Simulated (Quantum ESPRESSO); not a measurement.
Crystal: TaC.

```
CELL_PARAMETERS angstrom
0.00000 2.22300 2.22300
2.22300 0.00000 2.22300
2.22300 2.22300 0.00000
ATOMIC_POSITIONS crystal
Ta 0.00000 0.00000 0.00000
C 0.50000 0.50000 0.50000
```

| Property | Result |
| --- | --- |
| Program | Quantum ESPRESSO 7.5 |
| Task | Hubbard U by linear response |
| Functional | PBEsol |
| Potentials or basis | GBRV 1.5 PBEsol |
| Cutoff | 612 eV |
| Density cutoff | 4898 eV |
| k mesh | 8 × 8 × 8 |
| Occupations | methfessel-paxton, width 0.136 eV |
| Spin | no spin polarisation |
| Hubbard terms | Ta d U = 8 eV |
| Start of the occupations | default |
| Hubbard projectors | ortho-atomic |
| Mixing beta | 0.3 |
| Most SCF iterations | 120 |
| SCF threshold | 4e-10 Ry |
| q mesh | 2 × 2 × 2 |

Q: What Hubbard parameters does linear response give?

A: U = 2.86 eV on Ta 5d. The values belong to these projectors, potentials and this ground state, and don't carry over to other codes.

Hubbard U from linear response:
```csv
site,manifold,U (eV)
1,Ta-5d,2.86
```
On the first site the bare response is -0.646 and the screened one -0.223 eV⁻¹.

Eigenvalues of the final occupation matrices:
| site | spin | trace | eigenvalues |
| --- | --- | --- | --- |
| Ta 1 5d | each | 1.74 | 0.33 0.33 0.33 0.38 0.38 |

Caveat: U without spin polarisation on a metal has little footing; the U is typed as a test and isn't derived for this compound.

Run time: the Quantum ESPRESSO run behind this (2 atoms in its input) needed 41 s on one thread of AMD EPYC 9R45 (Zen 5). The host was shared with other jobs.
